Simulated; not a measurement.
**Co2Ge: do energies and stresses tell the same story?**

Method: DFT PBEsol, scalar-relativistic, plane waves, PAW.

Plane waves to 420 eV, a k mesh through Γ of 12×12×8 on the computed 6-atom cell and Gaussian smearing (0.10 eV); no spin polarisation.

Relaxed cell: P6_3/mmc, a = 3.947 Å, b = 3.947 Å, c = 4.932 Å, α = 90.00°, β = 90.00°, γ = 120.00°, 6 atoms in the primitive cell. Whether it is the stable form of this composition wasn't checked.

Energies at zero smearing and pressures from the stress tensor, at volumes with shape and atoms relaxed:
```csv
V (Å³/atom),E − E(first) (meV/atom),P (GPa)
9.760,0.00,39.67
10.093,-68.84,27.06
10.426,-113.61,16.45
10.759,-138.14,7.52
11.091,-145.62,0.00
11.424,-138.74,-6.33
11.757,-119.79,-11.65
12.201,-79.04,-17.43
```

Check P = −dE/dV between neighbouring volumes, and get the bulk modulus from the pressures alone.

With 1 eV/Å³ = 160.2 GPa:
| middle V (Å³/atom) | −ΔE/ΔV (GPa) | mean P (GPa) |
| --- | --- | --- |
| 9.927 | 33.146 | 33.366 |
| 10.260 | 21.560 | 21.757 |
| 10.592 | 11.808 | 11.987 |
| 10.925 | 3.601 | 3.761 |
| 11.258 | -3.310 | -3.165 |
| 11.590 | -9.127 | -8.991 |
| 11.979 | -14.715 | -14.543 |

The two differ by 0.22 GPa at most. The mean of two end pressures misses the average over a step by about ΔV² P″/12, up to 0.18 GPa here; with that taken off 0.06 GPa remains. The stress is the derivative of the free energy, not of the energy at zero smearing, and with free energies 0.00 GPa remains. Around V = 11.091 Å³/atom, the two neighbours give B = −V ΔP/ΔV = 11.091 × 13.85 / 0.665 = 230.9 GPa, against B0 = 229.8 GPa from the Birch–Murnaghan fit of the energies.

Spin polarisation was left out, and a magnetic state may lie lower.

A ferromagnetic start lost its moments in a first run, so spin was left out; other magnetic orders weren't tried.

Wall times with 6 atoms in the input, where recorded: PBEsol fixed-volume relaxation (7 runs), 2 to 2.5 min each; PBEsol cell relaxation, 2.8 min; PBEsol single point, 4.1 min. They ran on one thread of Arm Neoverse N1. Launch command: `dft run input.yaml --threads 1 --pin off --max-ram 2560MiB --backend cpu --events-out ev --progress --plain --runs-dir out`. This isn't a like-for-like benchmark. The hosts were shared, and the program was a development build.
